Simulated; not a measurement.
## YSi$_{2}$Pd$_{2}$: levels along high-symmetry lines

```yaml
crystal:
  lattice:
    - [-2.06250, 2.06250, 4.92100]
    - [2.06250, -2.06250, 4.92100]
    - [2.06250, 2.06250, -4.92100]
  atoms:
    - { symbol: Y, position: [0.00000, 0.00000, 0.00000] }
    - { symbol: Si, position: [0.37500, 0.37500, 0.00000] }
    - { symbol: Si, position: [0.62500, 0.62500, 0.00000] }
    - { symbol: Pd, position: [0.75000, 0.25000, 0.50000] }
    - { symbol: Pd, position: [0.25000, 0.75000, 0.50000] }
```

Atoms are numbered in the order listed.

The conventional cell has a = 4.125 Å, b = 4.125 Å, c = 9.842 Å, α = 90.00°, β = 90.00°, γ = 90.00°. Y (atom 1) has 8 Si at 3.17 Å and 8 Pd at 3.21 Å as nearest neighbours. Si (atom 2) has 4 Pd at 2.40 Å and 1 Si at 2.46 Å as nearest neighbours. Pd (atom 4) is surrounded by 4 Si at 2.40 Å.

The geometry is COD entry 1539347, unchecked; take it as a test cell. Its inner coordinates are ideal values, not refined ones.

Spin polarisation is left out, and whether a magnetic state lies lower isn't shown here.

Level of theory: DFT, PBE, all-electron LAPW, scalar-relativistic.

Settings: a Γ-centred 9×9×12 k mesh, Fermi–Dirac smearing of 0.08 eV, basis error target 0.5 meV/atom, no spin polarisation; this mesh doesn't keep the crystal's whole symmetry, which leaves small spurious terms.

Points in fractions of the reciprocal vectors of this cell: Γ (0, 0, 0), X (0, 0, 0.5), P (0.25, 0.25, 0.25), N (0, 0.5, 0), M (0.5, 0.5, -0.5), S (0.294, 0.706, -0.294), S0 (-0.294, 0.294, 0.294). The path joins them by straight lines in the order Γ–X–P–N–Γ–M–S–S0–Γ; legs that retrace an earlier one aren't tabulated. Energies are in eV from the Fermi level.

Metal or insulator at this level of theory?

No gap opens: metallic or semimetallic.

Tabulate bands 51 to 57, counted from the lowest band of the run, along the path.


```tsv
k (1/Å)	point	band 51	band 52	band 53	band 54	band 55	band 56	band 57
0.00	Γ	-2.31	-1.55	-1.32	-1.32	-0.37	1.79	1.79
0.27		-2.64	-2.38	-1.31	-0.76	-0.66	0.52	2.46
0.54		-2.78	-2.35	-1.40	-1.13	-0.61	-0.14	3.54
0.81		-3.07	-2.84	-1.65	-1.45	-0.60	-0.40	3.26
1.08	X	-3.07	-3.03	-2.03	-1.36	-0.84	-0.61	3.19
1.16		-3.06	-3.03	-2.02	-1.40	-0.82	-0.61	3.05
1.24		-3.03	-2.99	-1.96	-1.50	-0.77	-0.62	2.82
1.32		-3.04	-2.89	-1.87	-1.63	-0.72	-0.65	2.64
1.40	P	-3.04	-2.86	-1.76	-1.76	-0.68	-0.68	2.58
1.59		-3.16	-2.84	-1.78	-1.48	-0.48	-0.42	2.51
1.78		-3.28	-2.91	-1.83	-0.96	0.21	0.27	2.25
1.97		-3.48	-2.92	-1.89	-0.52	1.09	1.23	2.17
2.16	N	-3.74	-2.84	-1.92	-0.37	1.55	1.69	2.58
2.36		-3.42	-2.82	-1.84	-0.26	0.39	1.67	2.47
2.57		-2.80	-2.59	-1.80	-0.45	-0.13	0.93	1.99
2.78		-2.18	-2.16	-1.70	-0.65	-0.48	1.22	1.72
2.98	Γ	-2.31	-1.55	-1.32	-1.32	-0.37	1.79	1.79
3.14		-1.88	-1.55	-1.31	-1.31	-0.18	1.99	1.99
3.30		-1.55	-1.25	-1.25	-1.08	0.23	2.49	2.49
3.46		-1.55	-1.16	-1.16	-0.21	0.60	2.43	2.99
3.62	M	-1.55	-1.12	-1.12	0.26	0.74	2.39	3.13
3.78		-1.95	-1.66	-0.77	0.46	1.03	2.40	2.75
3.94		-2.52	-2.50	-0.47	0.72	1.51	1.96	2.21
4.09		-3.15	-3.01	-0.38	0.52	1.10	1.64	2.46
4.25	S	-3.50	-3.43	-0.35	-0.11	0.27	2.19	2.41
4.42		-3.67	-3.21	-1.20	-0.36	0.88	2.14	2.36
4.60		-3.74	-2.84	-1.92	-0.37	1.55	1.69	2.58
4.77		-3.67	-3.21	-1.20	-0.36	0.88	2.14	2.36
4.94	S0	-3.50	-3.43	-0.35	-0.11	0.27	2.19	2.41
5.17		-3.54	-3.18	-0.82	-0.74	-0.18	1.44	2.87
5.39		-2.90	-2.66	-1.78	-0.93	0.26	0.45	2.22
5.61		-2.35	-2.31	-1.81	-0.62	-0.50	1.03	1.71
5.84	Γ	-2.31	-1.55	-1.32	-1.32	-0.37	1.79	1.79
```

The run behind this (5 atoms in its input) took 6.6 min (wall time) on 2 threads (processor not recorded). The program was a development build.
